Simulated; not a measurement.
Relax this structure to zero stress and force, keeping its symmetry:

```cif
data_structure
_symmetry_space_group_name_H-M 'Imma'
_symmetry_Int_Tables_number 74
_cell_length_a 4.7790
_cell_length_b 7.7950
_cell_length_c 7.8200
_cell_angle_alpha 90.000
_cell_angle_beta 90.000
_cell_angle_gamma 90.000
_cell_volume 291.31
loop_
_atom_site_label
_atom_site_type_symbol
_atom_site_symmetry_multiplicity
_atom_site_Wyckoff_symbol
_atom_site_fract_x
_atom_site_fract_y
_atom_site_fract_z
_atom_site_occupancy
Sr1 Sr 4 e 0.50000 0.75000 0.55200 1
Zn1 Zn 8 h 0.00000 0.93900 0.33500 1
```

Method: DFT PBE, scalar-relativistic, plane waves, PAW.

Cutoff 420 eV; k points 10×10×10 on the computed 6-atom cell (Γ-centred); Gaussian smearing, width 0.10 eV; no spin polarisation.

**Question.** What does it relax to?

**Answer.** The volume drops by 0.11 Å³/atom to 24.17 Å³/atom, and the energy falls by 1.3 meV/atom. Final structure:
```
CELL_PARAMETERS angstrom
-2.38930 3.88765 3.90296
2.38930 -3.88765 3.90296
2.38930 3.88765 -3.90296
ATOMIC_POSITIONS crystal
Sr 0.30100 0.05100 0.25000
Sr 0.69900 0.94900 0.75000
Zn 0.26960 0.33575 0.93386
Zn 0.90189 0.33575 0.56614
Zn 0.73040 0.66425 0.06614
Zn 0.09811 0.66425 0.43386
```

Course of the relaxation (steps run on the plane waves of an earlier cell, and the basis is chosen afresh near the end, so energy and pressure can step there; trial steps that raised the energy were taken back; energies are free energies):

```json
{"step": "1", "E − E_final (meV/atom)": "1.3", "largest force component (eV/Å)": "0.137", "P (GPa)": "-0.15", "V (Å³/atom)": "24.28"}
{"step": "2", "E − E_final (meV/atom)": "0.3", "largest force component (eV/Å)": "0.031", "P (GPa)": "0.03", "V (Å³/atom)": "24.21"}
{"step": "3", "E − E_final (meV/atom)": "0.1", "largest force component (eV/Å)": "0.012", "P (GPa)": "0.00", "V (Å³/atom)": "24.21"}
{"step": "4", "E − E_final (meV/atom)": "0.0", "largest force component (eV/Å)": "0.010", "P (GPa)": "-0.06", "V (Å³/atom)": "24.22"}
{"step": "5", "E − E_final (meV/atom)": "0.0", "largest force component (eV/Å)": "0.002", "P (GPa)": "0.00", "V (Å³/atom)": "24.17"}
{"step": "6", "E − E_final (meV/atom)": "0.0", "largest force component (eV/Å)": "0.002", "P (GPa)": "0.00", "V (Å³/atom)": "24.17"}
```

Cost: 1 run of about 7.7 core-minutes, on Arm Neoverse V1 (shared hosts).